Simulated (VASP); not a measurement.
The system is In2Au.

```
Au In
1.0
     0.00000    3.25100    3.25100
     3.25100    0.00000    3.25100
     3.25100    3.25100    0.00000
Au In
1 2
Direct
  0.00000 0.00000 0.00000
  0.75000 0.75000 0.75000
  0.25000 0.25000 0.25000
```

- Program: VASP 6.6.1
- Task: relaxation of cell and atoms
- Functional: AM05
- Potentials or basis: VASP PAW PBE potentials, release 64 (Au, In_d)
- Cutoff: 600 eV
- k mesh: 7 × 7 × 7
- Occupations: fermi-dirac, width 0.05 eV
- Spin: no spin polarisation

At the start: pressure 1.5 GPa; volume 22.91 Å³/atom.

Question: How do energy, volume and symmetry change on relaxing?

Answer: Over 3 steps the energy falls by 2.7 meV/atom and the volume is 23.48 Å³/atom (+2.5 %); space group Fm-3m (No. 225, to 0.05 Å).

The path:
```tsv
step	energy change (eV)	largest force (eV/Å)	pressure (GPa)	volume (Å³)
1	0.0000	0.0000	1.54	68.72
2	-0.0075	0.0000	-0.39	70.93
3	-0.0081	0.0000	0.01	70.45
```

Final structure:
```yaml
crystal:
  lattice:
    - [0.00000, 3.27801, 3.27801]
    - [3.27801, 0.00000, 3.27801]
    - [3.27801, 3.27801, 0.00000]
  atoms:
    - { symbol: Au, position: [0.00000, 0.00000, 0.00000] }
    - { symbol: In, position: [0.75000, 0.75000, 0.75000] }
    - { symbol: In, position: [0.25000, 0.25000, 0.25000] }
```

Caveat: the PAW data sets were made with another functional, which shifts forces and pressure a little.

Cost: the AM05 cell relaxation behind this (3 atoms in its input) took 80 s of wall time on one MPI rank of Intel Xeon 6975P-C (Granite Rapids). Launch command: `mpirun -np 1 vasp_std > vasp.out`. The host was shared, so the time is rough.
